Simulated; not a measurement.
# KCl with Li replacing K — gradients around a point defect

Defect: Li replacing K, neutral cell, 54 atoms; a supercell of KCl (rock salt type, Fm-3m) built from a structure deposited in the COD, with the ions relaxed around the defect (PBE).

Space group Fm-3m (No. 225); a = 18.8788 Å.

| site | Wyckoff | site symmetry | x | y | z |
| --- | --- | --- | --- | --- | --- |
| Li | 4a | m-3m | 0.0000 | 0.0000 | 0.0000 |
| K2 | 48h | m.m2 | 0.1651 | 0.1651 | 0.0000 |
| K5 | 32f | .3m | 0.3332 | 0.1668 | 0.1668 |
| K15 | 24e | 4m.m | 0.5000 | 0.5000 | 0.3305 |
| Cl28 | 32f | .3m | 0.1668 | 0.1668 | 0.1668 |
| Cl30 | 24e | 4m.m | 0.5000 | 0.5000 | 0.1534 |
| Cl32 | 48i | m.m2 | 0.5000 | 0.3331 | 0.3331 |
| Cl41 | 4b | m-3m | 0.5000 | 0.5000 | 0.5000 |

One atom of each set is listed; the run and its k-mesh use a cell of 54 atoms with edges of 13.35, 13.35, 13.35 Å.

Method: Kohn–Sham DFT, PBE, plane waves and PAW, scalar-relativistic, 420 eV cutoff, Γ-centred 2×2×2 k-points, Fermi–Dirac smearing 0.01 eV.

C_Q = eQV_zz/h, which is 24.18 MHz for Q = 1 b and V_zz = 10²¹ V/m²; η = (V_xx − V_yy)/V_zz.

Moments used: Q(7Li) = -40.10 mb; Q(35Cl) = -81.12 mb; Q(39K) = 60.30 mb.

**Question.** What gradients do the nuclei at and around the defect feel?

**Answer.** The run is not spin-polarised.

```csv
site,atoms alike,distance (Å),V_zz (10²¹ V/m²),η,C_Q (MHz)
Li,1,0.00,0.00,–,0
Cl30,6,2.90,1.85,0.00,-3.63
K2,12,4.41,-0.47,0.91,-0.691
Cl28,8,5.45,-0.100,0.00,0.196
K15,6,6.24,0.61,0.00,0.887
Cl32,12,7.03,0.42,0.23,-0.821
K5,8,7.71,0.007,0.00,0.011
Cl41,1,9.44,0.00,–,0
```

In the pure host every site is cubic and has no gradient, so all of these come from the defect and its images; values under about 0.05 can also be noise of the relaxation.

The impurity has 6 Cl at 2.90 Å.

The defect repeats with the cell of 54 atoms, so it feels its images. Cl32, K5 and Cl41 lie about as near to a second image as to the first, so V_zz and η there (zeros too) aren't those beside a lone defect. The relaxation keeps the site symmetry m-3m of the start, so the impurity can't leave its site; a start off the site could end lower. Where η is near 1 the sign of V_zz means little.

Timing: a run of the calculation behind this (54 atoms in its input) took 53 s (wall time) on 4 threads of Intel Xeon Platinum 8488C (Sapphire Rapids), with a peak memory of 6.3 GiB. The command was `dft run input.yaml --threads 4 --pin off --max-ram 8192MiB --backend cpu --events-out ev --progress --plain --runs-dir out`. The machine was shared, and the program was a development build.
